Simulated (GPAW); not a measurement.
Crystal: Ni3Pt.

```
CELL_PARAMETERS angstrom
3.62457 0.00000 0.00000
0.00000 3.62457 0.00000
0.00000 0.00000 3.62457
ATOMIC_POSITIONS crystal
Pt 0.00000 0.00000 0.00000
Ni 0.50000 0.50000 0.00000
Ni 0.00000 0.50000 0.50000
Ni 0.50000 0.00000 0.50000
```

The cell comes from a database or a generator and needn't be the stable form of this composition.

Base run:

* Program: GPAW 26.7.0
* Functional: PBEsol
* Potentials or basis: PAW data sets generated in the run's folder for this functional
* Cutoff: 600 eV
* Basis: pw
* k mesh: 7 × 7 × 7
* Occupations: fermi-dirac, width 0.05 eV
* Spin: collinear spin, antiferromagnetic start
* Starting moments: [0.0, 1.0, -1.0, 1.0] μB

Its results: band gap on the k mesh none (metal or under the smearing width); pressure -3.1 GPa.

After a change of settings the same cell gave: band gap on the k mesh none (metal or under the smearing width); pressure -4.7 GPa. Which change was it?
A. spin from collinear spin, antiferromagnetic start to collinear spin, ferromagnetic start; moments at the start from [0.0, 1.0, -1.0, 1.0] to [0.0, 1.0, 1.0, 1.0]
B. spin from collinear spin, antiferromagnetic start to no spin polarisation
C. moments at the start from [0.0, 1.0, -1.0, 1.0] to [0.0, 2.5, -2.5, 2.5]
D. spin from collinear spin, antiferromagnetic start to collinear spin, ferromagnetic start; moments at the start from [0.0, 1.0, -1.0, 1.0] to [0.0, 2.5, 2.5, 2.5]

B.

Caveats: the stock nickel data set gives pressures a few GPa off other programs.

Run times: 5 timed runs behind this (PBEsol single point; inputs of 4 atoms) took 31 s to 2.6 min of wall time each (median 61 s), on one thread of Intel Xeon 6975P-C (Granite Rapids). The hosts were shared with other jobs, which can slow a run.
